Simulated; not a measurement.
**SiO2: the effect of functional**

Crystal: SiO2.

```xyz
9
Lattice="4.9150 0.0000 0.0000 -2.4575 4.2565 0.0000 0.0000 0.0000 5.4313" Properties=species:S:1:pos:R:3 pbc="T T T"
Si    2.3047    0.0000    1.8104
Si   -1.1523    1.9959    3.6209
Si    1.3051    2.2606    0.0000
O     2.7648    2.4969    4.7892
O     3.2374    0.6137    2.9788
O     1.3702    1.1459    1.1683
O    -1.0873    3.1105    2.4525
O     0.7800    3.6428    0.6421
O     0.3073    1.7596    4.2630
```

The cell comes from a database or a generator and needn't be the stable form of this composition.

Alike in all runs:

- Program: an electronic-structure code
- Task: band structure
- Potentials or basis: all-electron LAPW, scalar-relativistic
- Basis error allowed: 0.002 eV/atom
- k mesh: 6 × 6 × 5
- Occupations: fermi-dirac, width 0.05 eV
- Spin: no spin polarisation

| functional | cutoff | gap on the mesh (eV) | pressure (GPa) | largest force (eV/Å) |
| --- | --- | --- | --- | --- |
| PBE | 510 eV (chosen from the basis error) | ? | ? | ? |
| LDA | 511 eV (chosen from the basis error) | 5.71 | -1.9 | 0.05 |
| PBEsol | 510 eV (chosen from the basis error) | 5.84 | 2.5 | 0.18 |
| r2SCAN | 510 eV (chosen from the basis error) | 6.61 | 0.0 | 0.02 |

Task: What does the run with functional PBE give?

Result: gap on the mesh 5.96 eV; pressure 5.5 GPa; largest force 0.28 eV/Å.

Wall time of the runs with 9 atoms in the input: LDA band structure, 38 s; PBE band structure, 38 s; PBEsol band structure, 40 s; r2SCAN band structure, 41 s. They ran on 8 threads of AMD EPYC 7R13 (Zen 3). Each time covers all that its run computed. The hosts were shared, and the program was a development build.
